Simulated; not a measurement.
Relax this structure to zero stress and force, keeping its symmetry:

```cif
data_structure
_symmetry_space_group_name_H-M 'P 1'
_symmetry_Int_Tables_number 1
_cell_length_a 4.7075
_cell_length_b 4.7075
_cell_length_c 4.7075
_cell_angle_alpha 60.000
_cell_angle_beta 60.000
_cell_angle_gamma 60.000
_cell_volume 73.76
loop_
_atom_site_label
_atom_site_type_symbol
_atom_site_fract_x
_atom_site_fract_y
_atom_site_fract_z
_atom_site_occupancy
Ti1 Ti 0.50000 0.50000 0.50000 1
Ti2 Ti 0.75000 0.75000 0.75000 1
Co1 Co 0.12500 0.12500 0.12500 1
Co2 Co 0.62500 0.12500 0.12500 1
Co3 Co 0.12500 0.12500 0.62500 1
Co4 Co 0.12500 0.62500 0.12500 1
```

All numbers below come from DFT PBE+D3(BJ), scalar-relativistic, plane waves, PAW.

Plane waves to 420 eV, a k mesh through Γ of 10×10×10 on the computed 6-atom cell and Gaussian smearing (0.10 eV); collinear spin from starting moments -0.29 -0.29 0.76 0.76 0.76 0.76 μB.

Task: What does it relax to?

Result: The volume decreases by 0.50 Å³/atom to 11.79 Å³/atom, and the energy falls by 12.8 meV/atom. The cell ends with a moment of 0.00 μB (only this magnetic start was tried). Final structure:
```cif
data_structure
_symmetry_space_group_name_H-M 'P 1'
_symmetry_Int_Tables_number 1
_cell_length_a 4.6427
_cell_length_b 4.6427
_cell_length_c 4.6427
_cell_angle_alpha 60.000
_cell_angle_beta 60.000
_cell_angle_gamma 60.000
_cell_volume 70.76
loop_
_atom_site_label
_atom_site_type_symbol
_atom_site_fract_x
_atom_site_fract_y
_atom_site_fract_z
_atom_site_occupancy
Ti1 Ti 0.50000 0.50000 0.50000 1
Ti2 Ti 0.75000 0.75000 0.75000 1
Co1 Co 0.12500 0.12500 0.12500 1
Co2 Co 0.62500 0.12500 0.12500 1
Co3 Co 0.12500 0.12500 0.62500 1
Co4 Co 0.12500 0.62500 0.12500 1
```

Cost: 1 run of about 4.9 core-minutes, on Arm Neoverse V2 (shared hosts).